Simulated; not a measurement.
Level of theory: DFT PBE, scalar-relativistic, plane waves, PAW. All cells share a 420 eV cutoff and Γ-centred k meshes spaced at most about 0.3 Å⁻¹ (about 0.25 or finer for metals, 2π included). Spin is collinear in cells that carry moments; the others ran without spin or lost their moments.

Each guess is relaxed in cell and atoms at zero pressure, on a coarse mesh first where it starts far from rest and then on a converged one. The steps can't lower the symmetry of the start, but it can rise. Energies are static (0 K, no zero-point motion).

Two unrelaxed guesses for TiSeS:

A. (collinear spin from parallel moments)

```yaml
crystal:
  lattice:
    - [4.50194, 0.00000, 0.00000]
    - [-2.25097, 3.89880, 0.00000]
    - [0.00000, 0.00000, 7.59014]
  atoms:
    - { symbol: Ti, position: [0.33333, 0.66667, 0.25000] }
    - { symbol: Ti, position: [0.66667, 0.33333, 0.75000] }
    - { symbol: Se, position: [0.00000, 0.00000, 0.00000] }
    - { symbol: Se, position: [0.00000, 0.00000, 0.50000] }
    - { symbol: S, position: [0.00000, 0.00000, 0.25000] }
    - { symbol: S, position: [0.00000, 0.00000, 0.75000] }
```

B. (collinear spin from parallel moments)

```yaml
crystal:
  lattice:
    - [3.41455, 0.00000, 0.00000]
    - [0.00000, 3.41455, 0.00000]
    - [0.00000, 0.00000, 5.92924]
  atoms:
    - { symbol: Ti, position: [0.00000, 0.00000, 0.97787] }
    - { symbol: Se, position: [0.50000, 0.50000, 0.67665] }
    - { symbol: S, position: [0.00000, 0.00000, 0.39481] }
```

**Question.** Where do they end, and which end is lower?

**Answer.** B ends lower, by 0.65 eV/atom. A: P6_3/mmc at 22.2 Å³/atom → P6_3/mmc at 23.9 Å³/atom; B: P4mm at 23.0 Å³/atom → P4mm at 21.1 Å³/atom. Counting S or Se atoms around Ti (for each partner element, those within 1.25 times its shortest distance or 1.15 times the sum of covalent radii, where it is the nearest in units of that sum or under 1.3; a plus sign parts groups by distance over the sum of covalent radii), the end of A has Ti 3+6 and the end of B has Ti 1+5. End of A. Conventional cell: a = 4.022 Å, c = 10.218 Å. Around Ti lie 3 S at 2.32 Å and 6 Se at 3.45 Å; Se has 2 S at 2.55 Å; S is surrounded by 3 Ti at 2.32 Å and 2 Se at 2.55 Å. End of B. Conventional cell: a = 3.639 Å, c = 4.789 Å. Ti is surrounded by 1 S at 2.13 Å, 4 Se at 2.64 Å and 1 S at 2.66 Å; Se has 4 Ti at 2.64 Å; around S lie 1 Ti at 2.13 Å and 1 Ti at 2.66 Å.

Ends held by symmetry can be saddle points. Neither end is the lowest form computed: that has space group P3m1 (No. 156), is reached from a Materials Project cell and lies 0.37 eV/atom below the better end. Another magnetic order may lie lower. Some structure types and database cells were kept out of the candidates from the start, so a known form may be missing.
